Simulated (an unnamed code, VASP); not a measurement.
# Ba2NiWO6 in two plane-wave programs, part 2 of 2

Aim: how closely do two programs agree when they are given the same cell, functional and k mesh? The two relaxations start from unlike cells of this crystal (the structure described is the unnamed code's start), so only their ends are compared.

VASP 6.6.1 and the unnamed code.

So far: The structure; the unnamed code: relaxation of cell and atoms, PBEsol with D3(BJ).

### Step 3. VASP: relaxation of cell and atoms, PBEsol with D3(BJ)

Level of this step: PBEsol with D3(BJ), spin-polarised from a ferromagnetic start; plane waves and PAW (Ba_sv, Ni, W, O) (VASP).

Its own start cell and the same functional, mesh and smearing now go to VASP, with its own data sets.

Lines of VASP's logs that name or quote its potential files are left out.

File INCAR:

```
SYSTEM = Ba2NiWO6
PREC = Accurate
ENCUT = 600
EDIFF = 1E-07
NELM = 200
ISMEAR = -1
SIGMA = 0.05
LREAL = .FALSE.
ALGO = Normal
GGA = PS
IVDW = 12
NBANDS = 53
ISPIN = 2
MAGMOM = -0 -0 1.57 0.02 0.06 0.06 0.06 0.06 0.06 0.06
LASPH = .TRUE.
LMAXMIX = 4
LORBIT = 11
LWAVE = .FALSE.
LCHARG = .FALSE.
ISIF = 3
IBRION = 2
NSW = 80
EDIFFG = -0.005
GGA_COMPAT = .FALSE.
NELMIN = 4
KPAR = 2
```

File POSCAR:

```
Ba2NiWO6
1.0
    0.0000000000      3.9891564807      3.9891564807
    3.9891564807      0.0000000000      3.9891564807
    3.9891564807      3.9891564807      0.0000000000
Ba Ni W O
2 1 1 6
Direct
    0.2500000000      0.2500000000      0.2500000000
    0.7500000000      0.7500000000      0.7500000000
    0.5000000000      0.5000000000      0.5000000000
    0.0000000000      0.0000000000      0.0000000000
    0.7579566373      0.2420433627      0.2420433627
    0.2420433627      0.7579566373      0.2420433627
    0.2420433627      0.7579566373      0.7579566373
    0.7579566373      0.2420433627      0.7579566373
    0.2420433627      0.2420433627      0.7579566373
    0.7579566373      0.7579566373      0.2420433627
```

File KPOINTS:

```
Automatic mesh
0
Gamma
6 6 6
0 0 0
```

PAW data sets: Ba_sv, Ni, W and O (PBE family, release 64).

The run is started by

```
> mpirun -np 2 vasp_std
```

Numbers of over 12 decimals in the logs are rounded to 6 here.

The log of the run:

```text
[banner, memory and clock lines left out]
running    2 mpi-ranks, on    1 nodes
 distrk:  each k-point on    1 cores,    2 groups
 distr:  one band on    1 cores,    1 groups

 POSCAR found type information on POSCAR BaNiW O
 POSCAR found :  4 types and      10 ions
|                                                                             |
|               ----> ADVICE to this user running VASP <----                  |
|                                                                             |
|     You enforced a specific xc type in the INCAR file but a different       |
|     [... a line on the potential file left out ...]
|     I HOPE YOU KNOW WHAT YOU ARE DOING!                                     |
|                                                                             |

 LDA part: xc-table for (Slater+PW92), standard interpolation
 POSCAR, INCAR and KPOINTS ok, starting setup
 FFT: planning ... GRIDC
 FFT: planning ... GRID_SOFT
 FFT: planning ... GRID
 WAVECAR not read
 entering main loop
       N       E                     dE             d eps       ncg     rms          rms(c)
DAV:   1     0.696718161977E+03    0.69672E+03   -0.37152E+04  3392   0.154E+03
DAV:   2    -0.917265671201E+01   -0.70589E+03   -0.64926E+03  3677   0.393E+02
DAV:   3    -0.901617261908E+02   -0.80989E+02   -0.78209E+02  4044   0.143E+02
DAV:   4    -0.939227162305E+02   -0.37610E+01   -0.37313E+01  4699   0.275E+01
DAV:   5    -0.940258366778E+02   -0.10312E+00   -0.10296E+00  4713   0.423E+00    0.589E+01
DAV:   6    -0.837786148728E+02    0.10247E+02   -0.11352E+02  4674   0.677E+01    0.423E+01
DAV:   7    -0.806959308474E+02    0.30827E+01   -0.36622E+01  4466   0.927E+01    0.309E+01
DAV:   8    -0.802688585264E+02    0.42707E+00   -0.12442E+02  5065   0.409E+01    0.211E+01
DAV:   9    -0.787800981192E+02    0.14888E+01   -0.27778E+00  4935   0.229E+01    0.730E+00
DAV:  10    -0.783891252847E+02    0.39097E+00   -0.40314E-01  4998   0.565E+00    0.386E+00
DAV:  11    -0.782282348581E+02    0.16089E+00   -0.14936E-01  5003   0.545E+00    0.275E+00
DAV:  12    -0.782531728386E+02   -0.24938E-01   -0.65107E-02  5094   0.185E+00    0.515E+00
DAV:  13    -0.782062432917E+02    0.46930E-01   -0.11060E-01  4827   0.383E+00    0.428E+00
DAV:  14    -0.781700695392E+02    0.36174E-01   -0.72008E-02  4955   0.219E+00    0.152E+00
DAV:  15    -0.781536331892E+02    0.16436E-01   -0.10878E-01  4846   0.304E+00    0.450E-01
DAV:  16    -0.781583008527E+02   -0.46677E-02   -0.16953E-02  5174   0.873E-01    0.586E-01
DAV:  17    -0.781539228850E+02    0.43780E-02   -0.99010E-03  5119   0.101E+00    0.222E-01
DAV:  18    -0.781534718517E+02    0.45103E-03   -0.36549E-03  5171   0.517E-01    0.943E-02
DAV:  19    -0.781534380828E+02    0.33769E-04   -0.53397E-04  4722   0.174E-01    0.537E-02
DAV:  20    -0.781534302288E+02    0.78540E-05   -0.18895E-05  4779   0.250E-02    0.324E-02
DAV:  21    -0.781534266672E+02    0.35616E-05   -0.36439E-06  4552   0.182E-02    0.206E-02
DAV:  22    -0.781534239639E+02    0.27033E-05   -0.20474E-06  4284   0.157E-02    0.404E-03
DAV:  23    -0.781534239621E+02    0.18199E-08   -0.73885E-07  3865   0.667E-03
   1 F= -.80585777E+02 E0= -.80572289E+02  d E =-.805858E+02  mag=     0.0005
[...]
2 F= -.80589943E+02 E0= -.80576700E+02  d E =-.416564E-02  mag=     0.0000
[...]
3 F= -.80589986E+02 E0= -.80576721E+02  d E =-.420904E-02  mag=    -0.0000
[...]
4 F= -.80589869E+02 E0= -.80576614E+02  d E =0.117368E-03  mag=     0.0000
 trial-energy change:    0.000117  1 .order    0.000117   -0.000316    0.000550
 step:   0.3578(harm=  0.3578)  dis= 0.00020  next Energy=   -80.590044 (dE=-0.575E-04)
 bond charge predicted
       N       E                     dE             d eps       ncg     rms          rms(c)
DAV:   1    -0.781431551853E+02   -0.42302E-02   -0.21128E-02  3966   0.866E-01    0.252E-01
DAV:   2    -0.781428567891E+02    0.29840E-03   -0.65923E-03  4788   0.706E-01    0.276E-01
DAV:   3    -0.781424304206E+02    0.42637E-03   -0.26490E-03  4792   0.518E-01    0.120E-01
DAV:   4    -0.781423729964E+02    0.57424E-04   -0.36314E-04  4892   0.208E-01    0.449E-02
DAV:   5    -0.781423568008E+02    0.16196E-04   -0.78277E-05  5150   0.887E-02    0.279E-02
DAV:   6    -0.781423562844E+02    0.51636E-06   -0.86391E-06  5090   0.146E-02    0.957E-03
DAV:   7    -0.781423561518E+02    0.13264E-06   -0.18229E-06  4636   0.823E-03    0.106E-02
DAV:   8    -0.781423557616E+02    0.39013E-06   -0.29031E-07  2832   0.594E-03    0.790E-03
DAV:   9    -0.781423550311E+02    0.73058E-06   -0.21786E-07  3114   0.419E-03    0.237E-03
DAV:  10    -0.781423548247E+02    0.20640E-06   -0.12102E-07  1961   0.226E-03    0.542E-04
DAV:  11    -0.781423548589E+02   -0.34212E-07   -0.21811E-08  1801   0.972E-04
   5 F= -.80590044E+02 E0= -.80576782E+02  d E =-.575080E-04  mag=     0.0000
 curvature:  -0.18 expect dE=-0.477E-08 dE for cont linesearch -0.374E-08
 trial: gam= 0.00000 g(F)=  0.140E-07 g(S)=  0.118E-07 ort =-0.259E-05 (trialstep = 0.857E+00)
 search vector abs. value=  0.259E-07
 reached required accuracy - stopping structural energy minimisation
```

Hardware: 2 MPI ranks of Intel Xeon Platinum 8259CL at 2.50GHz (Skylake/Cascade Lake), shared host.

OUTCAR, selected parts (step 3):

```text
ion  position               nearest neighbor table
   1  0.250  0.250  0.250-  10 2.82  10 2.82   9 2.82   9 2.82   7 2.82   8 2.82   7 2.82   8 2.82
                             5 2.82   5 2.82   6 2.82   6 2.82   3 3.45   4 3.45   4 3.45   4 3.45
   2  0.750  0.750  0.750-  10 2.82  10 2.82   9 2.82   9 2.82   6 2.82   8 2.82   5 2.82   8 2.82
                             7 2.82   6 2.82   7 2.82   5 2.82   4 3.45   3 3.45   3 3.45   4 3.45
   3  0.500  0.500  0.500-   5 2.06   6 2.06   7 2.06   8 2.06   9 2.06  10 2.06   1 3.45   1 3.45
                             1 3.45   2 3.45   1 3.45   2 3.45   2 3.45   2 3.45
   4  0.000  0.000  0.000-   5 1.93   6 1.93   7 1.93   8 1.93   9 1.93  10 1.93   2 3.45   2 3.45
                             1 3.45   2 3.45   2 3.45   1 3.45   1 3.45   1 3.45
   5  0.758  0.242  0.242-   4 1.93   3 2.06   1 2.82   2 2.82   2 2.82   1 2.82
   6  0.242  0.758  0.242-   4 1.93   3 2.06   1 2.82   2 2.82   2 2.82   1 2.82
   7  0.242  0.758  0.758-   4 1.93   3 2.06   2 2.82   2 2.82   1 2.82   1 2.82
   8  0.758  0.242  0.758-   4 1.93   3 2.06   2 2.82   2 2.82   1 2.82   1 2.82
   9  0.242  0.242  0.758-   4 1.93   3 2.06   1 2.82   2 2.82   2 2.82   1 2.82
  10  0.758  0.758  0.242-   4 1.93   3 2.06   2 2.82   2 2.82   1 2.82   1 2.82

  LATTYP: Found a face centered cubic cell.
 ALAT       =     7.9783129614

 Subroutine GETGRP returns: Found 48 space group operations
 (whereof 48 operations were pure point group operations)

The static configuration has the point symmetry O_h .

 Found     16 irreducible k-points:

   k-points           NKPTS =     16   k-points in BZ     NKDIM =     16   number of bands    NBANDS=     53

   dimension x,y,z NGX =    48 NGY =   48 NGZ =   48
   dimension x,y,z NGXF=    96 NGYF=   96 NGZF=   96

   ENCUT  =  600.0 eV  44.10 Ry    6.64 a.u.  11.27 11.27 11.27*2*pi/ulx,y,z

   NELECT =      72.0000    total number of electrons

 k-points in reciprocal lattice and weights: Automatic mesh
   0.00000000  0.00000000  0.00000000       0.005
   0.16666667  0.00000000  0.00000000       0.037
   0.33333333  0.00000000  0.00000000       0.037
   0.50000000  0.00000000  0.00000000       0.019
   0.16666667  0.16666667  0.00000000       0.028
   0.33333333  0.16666667  0.00000000       0.111
   0.50000000  0.16666667  0.00000000       0.111
  -0.33333333  0.16666667  0.00000000       0.111
  -0.16666667  0.16666667  0.00000000       0.056
[...]
-0.33333333  0.33333333  0.16666667       0.111
  -0.33333333  0.50000000  0.16666667       0.056

 Edisp (eV)   -2.45094

 average (electrostatic) potential at core
       1 -33.2121       2 -33.2121       3 -86.2507       4 -42.5191       5 -70.3795
       6 -70.3795       7 -70.3795       8 -70.3795       9 -70.3795      10 -70.3795

 E-fermi :   5.0129

 spin component 1
 k-point     1 :       0.0000    0.0000    0.0000
  band No.  band energies     occupation
    ...
     33       3.2840      1.00000
     34       3.2840      1.00000
     35       3.2840      1.00000
     36       4.4510      0.99999
     37       4.4510      0.99999
     38       6.6999      0.00000
     39       6.6999      0.00000
     40       6.6999      0.00000
     41       8.1580      0.00000
     42       8.1580      0.00000
    ...

 k-point     2 :       0.1667    0.0000    0.0000
  band No.  band energies     occupation
    ...
     33       3.5051      1.00000
     34       3.5482      1.00000
     35       3.5482      1.00000
     36       4.7534      0.99446
     37       4.7534      0.99446
     38       6.6694      0.00000
     39       6.6936      0.00000
     40       6.6936      0.00000
     41       8.5708      0.00000
     42       8.5708      0.00000
    ...

 k-point     3 :       0.3333    0.0000    0.0000
  band No.  band energies     occupation
    ...
     31       2.5868      1.00000
     32       2.8019      1.00000
     33       3.7814      1.00000
     34       3.8638      1.00000
     35       3.8638      1.00000
     36       5.2571      0.00750
     37       5.2572      0.00750
     38       6.5938      0.00000
     39       6.6359      0.00000
     40       6.6359      0.00000
    ...

 k-point     4 :       0.5000    0.0000    0.0000
  band No.  band energies     occupation
    ...
     31       2.4256      1.00000
     32       2.6281      1.00000
     33       3.9119      1.00000
     34       3.9883      1.00000
     35       3.9883      1.00000
     36       5.4881      0.00007
     37       5.4881      0.00007
     38       6.5481      0.00000
     39       6.5908      0.00000
     40       6.5908      0.00000
    ...

 k-point     5 :       0.1667    0.1667    0.0000
  band No.  band energies     occupation
    ...
     33       3.2983      1.00000
     34       3.7462      1.00000
     35       3.7462      1.00000
     36       4.4529      0.99999
     37       4.9814      0.65220
     38       6.6089      0.00000
     39       6.7557      0.00000
     40       6.7557      0.00000
     41       8.6677      0.00000
     42       8.7101      0.00000
    ...

 k-point     6 :       0.3333    0.1667    0.0000
  band No.  band energies     occupation
    ...
     32       2.9441      1.00000
     33       3.5461      1.00000
     34       3.9604      1.00000
     35       3.9769      1.00000
     36       4.7471      0.99511
     37       5.2575      0.00744
     38       6.5422      0.00000
     39       6.7795      0.00000
     40       6.7848      0.00000
     41       9.3860      0.00000
    ...

 Edisp (eV)   -2.44769

  Total       0.00090     0.00090     0.00090     0.00000     0.00000     0.00000
  in kB       0.01146     0.01146     0.01146     0.00000     0.00000     0.00000
  external pressure =        0.01 kB  Pullay stress =        0.00 kB

  energy-cutoff  :      600.00
  volume of cell :      126.19
      direct lattice vectors                 reciprocal lattice vectors
    -0.000000000  3.981098605  3.981098605    -0.125593473  0.125593473  0.125593473
     3.981098605  0.000000000  3.981098605     0.125593473 -0.125593473  0.125593473
     3.981098605  3.981098605 -0.000000000     0.125593473  0.125593473 -0.125593473

 POSITION                                       TOTAL-FORCE (eV/Angst)
 -----------------------------------------------------------------------------------
      1.99055      1.99055      1.99055         0.000000     -0.000000     -0.000000
      5.97165      5.97165      5.97165         0.000000     -0.000000     -0.000000
      3.98110      3.98110      3.98110         0.000000     -0.000000     -0.000000
      0.00000      0.00000      0.00000         0.000000     -0.000000     -0.000000
      1.93375      3.98110      3.98110         0.000220     -0.000000     -0.000000
      3.98110      1.93375      3.98110         0.000000      0.000220     -0.000000
      6.02845      3.98110      3.98110        -0.000220     -0.000000     -0.000000
      3.98110      6.02845      3.98110         0.000000     -0.000220     -0.000000
      3.98110      3.98110      1.93375         0.000000     -0.000000      0.000220
      3.98110      3.98110      6.02845         0.000000     -0.000000     -0.000220
 -----------------------------------------------------------------------------------
    total drift:                                0.000000      0.000000      0.000000

  FREE ENERGIE OF THE ION-ELECTRON SYSTEM (eV)
  ---------------------------------------------------
  free  energy   TOTEN  =       -80.5900439336 eV

  energy  without entropy=      -80.5635206606  energy(sigma->0) =      -80.57678230

 reached required accuracy - stopping structural energy minimisation

 total charge
# of ion       s       p       d       tot
------------------------------------------
    1        2.001   5.633   0.336   7.971
    2        2.001   5.633   0.336   7.971
    3        0.331   0.443   8.269   9.044
    4        0.711   1.079   4.189   5.979
    5        1.558   3.447   0.000   5.004
    6        1.558   3.447   0.000   5.004
    7        1.558   3.447   0.000   5.004
    8        1.558   3.447   0.000   5.004
    9        1.558   3.447   0.000   5.004
   10        1.558   3.447   0.000   5.004
--------------------------------------------------
tot         14.391  33.468  13.131  60.990

 magnetization (x)
# of ion       s       p       d       tot
------------------------------------------
    1       -0.000   0.000   0.000   0.000
    2       -0.000   0.000   0.000   0.000
    3       -0.000  -0.000  -0.000  -0.000
    4       -0.000   0.000   0.000   0.000
    5       -0.000  -0.000   0.000  -0.000
    6       -0.000  -0.000   0.000  -0.000
    7       -0.000  -0.000   0.000  -0.000
    8       -0.000  -0.000   0.000  -0.000
    9       -0.000  -0.000   0.000  -0.000
   10       -0.000  -0.000   0.000  -0.000
--------------------------------------------------
tot         -0.000  -0.000  -0.000  -0.000

[... 5 further parts left out ...]
```

The moments of VASP's start collapse, so its state is non-magnetic. Harder data sets than Ba_sv exist (the GW ones), and pressures, volumes and forces can shift noticeably with them. The PAW data sets were made with PBE, which is usual practice but a small mismatch for other functionals. Oxides and halides of Ni are often magnetic insulators, and a metal at this level, without U or exact exchange, may be an artefact. The data set W keeps the semicore shell frozen, which is cheaper and a little less accurate. The run keeps the 48 symmetry operations of its start, so it cannot find a distortion of lower symmetry.

### Step 4. Side by side

Known differences besides the potentials themselves: VASP starts from the moments at which the unnamed code ended; the data sets hold 88 valence electrons in the unnamed code (on its PAW soft_1 files) and 72 in VASP; the cutoff is 420 eV in the unnamed code and 600 eV in VASP; the unnamed code makes its cores anew for this functional, VASP keeps those of its PBE data sets; the unnamed code adds a Pulay correction to the stress that steers its cell, VASP none; site moments are counted in spheres of each program's own size. Total energies have different zeros and are not compared.

The two programs side by side:

```csv
quantity,unnamed code,VASP,difference
volume (Å³),125.55,126.19,-0.51 %
"edge a after relaxation, in the typed setting (Å)",5.620,5.630,-0.17 %
total moment (μB),2.00,0.00,+2.00
moment on Ni3 (μB),1.57,0.00,+1.57
moment on O5 (μB),0.06,0.00,+0.06
moment on O6 (μB),0.06,0.00,+0.06
moment on O7 (μB),0.06,0.00,+0.06
moment on O8 (μB),0.06,0.00,+0.06
```

The two runs ended with unlike total or site moments, perhaps in different magnetic states; the other differences may follow from that, so they don't measure the programs' precision.

### Step 5. Outcome

* difference in total moment (relaxation of cell and atoms, PBEsol with D3(BJ)): 2.0 μB

The difference in total moment is 2.0 μB (relaxation of cell and atoms, PBEsol with D3(BJ)). The data sets hold unlike numbers of valence electrons (88 in the unnamed code and 72 in VASP), so part of the differences may come from the potentials. The relaxation of cell and atoms, PBEsol with D3(BJ) pair compares unlike magnetic states, so its differences don't measure the programs. The runs of the relaxation of cell and atoms, PBEsol with D3(BJ) pair ended with unlike moments, so it says little about numerical agreement. What causes the difference of the relaxation of cell and atoms, PBEsol with D3(BJ) pair stays open here. How closely two codes agree says nothing of how well the functional describes the real material.

[Lines on the potential files, build, host, timing and source positions are cut from VASP's logs without a mark.]

[Logs are printed without paths, hosts, clocks, repeated set-up lines and the standing remarks that a program may print on its own settings, such as how far it seeks lower states.]

[Hosts, paths, dates, database ids (printed as entryN), source tags and the programs' standing remarks are cut or masked in the printed files.]

[VASP runs that did not converge can be left out without a line of their own.]
